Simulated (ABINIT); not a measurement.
# CaS (Oldhamite) (Fm-3m) in ABINIT: equation of state

How stiff is CaS (Oldhamite) in PBE, and what volume does it want? The cell is scaled to several volumes.

All numbers are computed with ABINIT 10.8.3 (patched build); they aren't measurements. Logs are shortened: lines on timing, memory, paths and dates and some standing lists are left out, and cuts for length are marked. The log counts tension as positive stress, the text compression.

## (1) The structure

It takes space group Fm-3m (No. 225, cubic). The conventional cell has a = 5.686 Å, b = 5.686 Å, c = 5.686 Å, α = 90.00°, β = 90.00°, γ = 90.00°. Ca (site symmetry m-3m) is surrounded by 6 S at 2.84 Å. S (site symmetry m-3m) has 6 Ca at 2.84 Å as nearest neighbours.

## (2) Equation of state, PBE

Contents of run.abi:

```
# Datasets: one volume each
ndtset 7
getwfk -1
scalecart1 3*0.9795861087
scalecart2 3*0.9864848297
scalecart3 3*0.9932883884
scalecart4 3*1.0000000000
scalecart5 3*1.0066227096
scalecart6 3*1.0131594038
scalecart7 3*1.0196128224

# Pseudopotentials
pp_dirpath "./"
pseudos "Ca.GGA_PBE-JTH.xml, S.GGA_PBE-JTH.xml"

# Structure
acell 3*1.0 Angstrom
rprim
     0.0000000000     2.8430000000     2.8430000000
     2.8430000000     0.0000000000     2.8430000000
     2.8430000000     2.8430000000     0.0000000000
ntypat 2
znucl 20 16
natom 2
typat 1 2
xred
     0.0000000000     0.0000000000     0.0000000000
     0.5000000000     0.5000000000     0.5000000000

# Plane-wave basis
ecut 20.0
pawecutdg 40.0

# k points
kptopt 1
ngkpt 8 8 8
nshiftk 1
shiftk 0.0 0.0 0.0

# Exchange and correlation
ixc 11

# Bands and occupations
nband 12
occopt 3
tsmear 0.05 eV

# SCF cycle
nstep 100
tolvrs 1.0e-9

# Output
iomode 3
prtwf 1
prtden 0
prteig 0
prtebands 0
```

Potentials or basis: JTH PAW PBE v2.0.

The run is started by

```sh
$ abinit run.abi > log 2>&1
```

run.abo:

```text
.Version 10.8.3 of ABINIT
 DATASET    1 : space group Fm -3 m (#225); Bravais cF (face-center cubic)
================================================================================
 Values of the parameters that define the memory need for DATASET  1.
     intxc =       0    ionmov =       0      iscf =      17    lmnmax =      18
     lnmax =       6     mgfft =      30  mpssoang =       3    mqgrid =    3001
     natom =       2  nloc_mem =       2    nspden =       1   nspinor =       1
    nsppol =       1      nsym =      48    n1xccc =       1    ntypat =       2
    occopt =       3   xclevel =       2
       mpw =        1283          nfft =       27000          nkpt =          29
 PAW method is used; the additional fine FFT grid is defined by:
   mgfftf=        45    nfftf =     91125
================================================================================
================================================================================
[... 71 lines left out ...]
 DATASET    7 : space group Fm -3 m (#225); Bravais cF (face-center cubic)
================================================================================
 Values of the parameters that define the memory need for DATASET  7.
     intxc =       0    ionmov =       0      iscf =      17    lmnmax =      18
     lnmax =       6     mgfft =      32  mpssoang =       3    mqgrid =    3001
     natom =       2  nloc_mem =       2    nspden =       1   nspinor =       1
    nsppol =       1      nsym =      48    n1xccc =       1    ntypat =       2
    occopt =       3   xclevel =       2
       mpw =        1424          nfft =       32768          nkpt =          29
 PAW method is used; the additional fine FFT grid is defined by:
   mgfftf=        48    nfftf =    110592
================================================================================
================================================================================

--------------------------------------------------------------------------------
------------- Echo of variables that govern the present computation ------------
--------------------------------------------------------------------------------
 -outvars: echo values of preprocessed input variables --------
            acell      1.8897261259E+00  1.8897261259E+00  1.8897261259E+00 Bohr
              amu      4.00780000E+01  3.20660000E+01
             ecut      2.00000000E+01 Hartree
           getwfk          -1
              ixc          11
           jdtset        1    2    3    4    5    6    7
         kptrlatt        8    0    0      0    8    0      0    0    8
          kptrlen1     5.95419878E+01
          kptrlen2     5.99613114E+01
          kptrlen3     6.03748508E+01
          kptrlen4     6.07828013E+01
          kptrlen5     6.11853482E+01
          kptrlen6     6.15826668E+01
          kptrlen7     6.19749236E+01
            natom           2
            nband          12
           ndtset           7
            ngfft1         30      30      30
            ngfft2         32      32      32
            ngfft3         32      32      32
            ngfft4         32      32      32
            ngfft5         32      32      32
            ngfft6         32      32      32
            ngfft7         32      32      32
          ngfftdg1         45      45      45
          ngfftdg2         45      45      45
          ngfftdg3         45      45      45
          ngfftdg4         45      45      45
          ngfftdg5         45      45      45
          ngfftdg6         45      45      45
          ngfftdg7         48      48      48
             nkpt          29
            nstep         100
             nsym          48
           ntypat           2
           occopt           3
        pawecutdg      4.00000000E+01 Hartree
         pawxcdev           0
           prtden           0
        prtebands           0
           prteig           0
            rprim1     0.0000000000E+00  2.7849633070E+00  2.7849633070E+00
                       2.7849633070E+00  0.0000000000E+00  2.7849633070E+00
                       2.7849633070E+00  2.7849633070E+00  0.0000000000E+00
            rprim2     0.0000000000E+00  2.8045763708E+00  2.8045763708E+00
                       2.8045763708E+00  0.0000000000E+00  2.8045763708E+00
                       2.8045763708E+00  2.8045763708E+00  0.0000000000E+00
            rprim3     0.0000000000E+00  2.8239188882E+00  2.8239188882E+00
                       2.8239188882E+00  0.0000000000E+00  2.8239188882E+00
                       2.8239188882E+00  2.8239188882E+00  0.0000000000E+00
            rprim4     0.0000000000E+00  2.8430000000E+00  2.8430000000E+00
                       2.8430000000E+00  0.0000000000E+00  2.8430000000E+00
                       2.8430000000E+00  2.8430000000E+00  0.0000000000E+00
            rprim5     0.0000000000E+00  2.8618283634E+00  2.8618283634E+00
                       2.8618283634E+00  0.0000000000E+00  2.8618283634E+00
                       2.8618283634E+00  2.8618283634E+00  0.0000000000E+00
            rprim6     0.0000000000E+00  2.8804121850E+00  2.8804121850E+00
                       2.8804121850E+00  0.0000000000E+00  2.8804121850E+00
                       2.8804121850E+00  2.8804121850E+00  0.0000000000E+00
            rprim7     0.0000000000E+00  2.8987592541E+00  2.8987592541E+00
                       2.8987592541E+00  0.0000000000E+00  2.8987592541E+00
                       2.8987592541E+00  2.8987592541E+00  0.0000000000E+00
          spgroup         225
           tolvrs      1.00000000E-09
           tsmear      1.83746611E-03 Hartree
            typat      1  2
           useylm           1
           xangst1     0.0000000000E+00  0.0000000000E+00  0.0000000000E+00
                       2.7849633070E+00  2.7849633070E+00  2.7849633070E+00
           xangst2     0.0000000000E+00  0.0000000000E+00  0.0000000000E+00
                       2.8045763708E+00  2.8045763708E+00  2.8045763708E+00
           xangst3     0.0000000000E+00  0.0000000000E+00  0.0000000000E+00
                       2.8239188882E+00  2.8239188882E+00  2.8239188882E+00
           xangst4     0.0000000000E+00  0.0000000000E+00  0.0000000000E+00
                       2.8430000000E+00  2.8430000000E+00  2.8430000000E+00
           xangst5     0.0000000000E+00  0.0000000000E+00  0.0000000000E+00
                       2.8618283634E+00  2.8618283634E+00  2.8618283634E+00
           xangst6     0.0000000000E+00  0.0000000000E+00  0.0000000000E+00
                       2.8804121850E+00  2.8804121850E+00  2.8804121850E+00
           xangst7     0.0000000000E+00  0.0000000000E+00  0.0000000000E+00
                       2.8987592541E+00  2.8987592541E+00  2.8987592541E+00
            xcart1     0.0000000000E+00  0.0000000000E+00  0.0000000000E+00
                       5.2628179210E+00  5.2628179210E+00  5.2628179210E+00
            xcart2     0.0000000000E+00  0.0000000000E+00  0.0000000000E+00
                       5.2998812401E+00  5.2998812401E+00  5.2998812401E+00
            xcart3     0.0000000000E+00  0.0000000000E+00  0.0000000000E+00
                       5.3364333005E+00  5.3364333005E+00  5.3364333005E+00
            xcart4     0.0000000000E+00  0.0000000000E+00  0.0000000000E+00
                       5.3724913760E+00  5.3724913760E+00  5.3724913760E+00
            xcart5     0.0000000000E+00  0.0000000000E+00  0.0000000000E+00
                       5.4080718262E+00  5.4080718262E+00  5.4080718262E+00
            xcart6     0.0000000000E+00  0.0000000000E+00  0.0000000000E+00
                       5.4431901594E+00  5.4431901594E+00  5.4431901594E+00
            xcart7     0.0000000000E+00  0.0000000000E+00  0.0000000000E+00
                       5.4778610952E+00  5.4778610952E+00  5.4778610952E+00
             xred      0.0000000000E+00  0.0000000000E+00  0.0000000000E+00
                       5.0000000000E-01  5.0000000000E-01  5.0000000000E-01
            znucl       20.00000   16.00000

================================================================================

 chkinp: Checking input parameters for consistency, jdtset=   1.

 chkinp: Checking input parameters for consistency, jdtset=   2.
[... 40 lines left out ...]
 getcut: wavevector=  0.0000  0.0000  0.0000  ngfft=  45  45  45
         ecut(hartree)=     40.000   => boxcut(ratio)=   2.07646

--- Pseudopotential description ------------------------------------------------
- pspini: atom type   1  psp file is ./Ca.GGA_PBE-JTH.xml
 Pseudopotential format is: paw10
 basis_size (lnmax)=  6 (lmn_size= 18), orbitals=   0   0   1   1   2   2
 Spheres core radius: rc_sph= 1.91415326
 Shapefunction is SIN type: shapef(r)=[sin(pi*r/rshp)/(pi*r/rshp)]**2
 Radius for shape functions =  1.70813664
 Compensation charge density is not taken into account in XC energy/potential

- pspini: atom type   2  psp file is ./S.GGA_PBE-JTH.xml
 Pseudopotential format is: paw10
 basis_size (lnmax)=  4 (lmn_size=  8), orbitals=   0   0   1   1
 Spheres core radius: rc_sph= 1.90380259
 Shapefunction is SIN type: shapef(r)=[sin(pi*r/rshp)/(pi*r/rshp)]**2
 Radius for shape functions =  1.40128485
 Compensation charge density is not taken into account in XC energy/potential

   3.11353284E+02                                ecore*ucvol(ha*bohr**3)
--------------------------------------------------------------------------------

================================================================================

--- !BeginCycle
iteration_state: {dtset: 1, }
solver: {iscf: 17, nstep: 100, nline: 4, wfoptalg: 10, }
tolerances: {tolvrs: 1.00E-09, }
...
[... 1226 lines left out ...]
-Cartesian components of stress tensor (GPa)         [Pressure= -2.4330E+00 GPa]
- sigma(1 1)=  2.43304400E+00  sigma(3 2)=  0.00000000E+00
- sigma(2 2)=  2.43304400E+00  sigma(3 1)=  0.00000000E+00
- sigma(3 3)=  2.43304400E+00  sigma(2 1)=  0.00000000E+00

== END DATASET(S) ==============================================================
================================================================================

 -outvars: echo values of variables after computation  --------
            acell      1.8897261259E+00  1.8897261259E+00  1.8897261259E+00 Bohr
           etotal1    -4.7525958223E+01
           etotal2    -4.7526853527E+01
           etotal3    -4.7527435881E+01
           etotal4    -4.7527736152E+01
           etotal5    -4.7527783054E+01
           etotal6    -4.7527599623E+01
           etotal7    -4.7527201295E+01
            fcart1    -0.0000000000E+00 -0.0000000000E+00 -0.0000000000E+00
                      -0.0000000000E+00 -0.0000000000E+00 -0.0000000000E+00
            fcart2    -0.0000000000E+00 -0.0000000000E+00 -0.0000000000E+00
                      -0.0000000000E+00 -0.0000000000E+00 -0.0000000000E+00
            fcart3    -0.0000000000E+00 -0.0000000000E+00 -0.0000000000E+00
                      -0.0000000000E+00 -0.0000000000E+00 -0.0000000000E+00
            fcart4    -0.0000000000E+00 -0.0000000000E+00 -0.0000000000E+00
                      -0.0000000000E+00 -0.0000000000E+00 -0.0000000000E+00
            fcart5    -0.0000000000E+00 -0.0000000000E+00 -0.0000000000E+00
                      -0.0000000000E+00 -0.0000000000E+00 -0.0000000000E+00
[... 38 lines left out ...]
                       0.0000000000E+00  0.0000000000E+00  0.0000000000E+00
           xangst1     0.0000000000E+00  0.0000000000E+00  0.0000000000E+00
                       2.7849633070E+00  2.7849633070E+00  2.7849633070E+00
           xangst2     0.0000000000E+00  0.0000000000E+00  0.0000000000E+00
                       2.8045763708E+00  2.8045763708E+00  2.8045763708E+00
           xangst3     0.0000000000E+00  0.0000000000E+00  0.0000000000E+00
                       2.8239188882E+00  2.8239188882E+00  2.8239188882E+00
           xangst4     0.0000000000E+00  0.0000000000E+00  0.0000000000E+00
                       2.8430000000E+00  2.8430000000E+00  2.8430000000E+00
           xangst5     0.0000000000E+00  0.0000000000E+00  0.0000000000E+00
                       2.8618283634E+00  2.8618283634E+00  2.8618283634E+00
           xangst6     0.0000000000E+00  0.0000000000E+00  0.0000000000E+00
                       2.8804121850E+00  2.8804121850E+00  2.8804121850E+00
           xangst7     0.0000000000E+00  0.0000000000E+00  0.0000000000E+00
                       2.8987592541E+00  2.8987592541E+00  2.8987592541E+00
             xred      0.0000000000E+00  0.0000000000E+00  0.0000000000E+00
                       5.0000000000E-01  5.0000000000E-01  5.0000000000E-01
 Calculation completed.
```

Run time: 66 s. Hardware: 1 thread of Arm Neoverse V2, shared host; peak memory 0.15 GiB.

What came out:

- Equilibrium volume: 23.29 Å³/atom
- Bulk modulus: 57 GPa
- Pressure derivative of the bulk modulus: 3.9 (rough: it moves with the points fitted)

Energy against volume, from the lowest point:
```tsv
volume (Å³/atom)	energy (meV/atom)
21.600	24.83
22.060	12.65
22.519	4.72
22.979	0.64
23.439	0.00
23.898	2.50
24.358	7.92
```

Caveat: pressures at fixed basis lie under the slope of the energies.
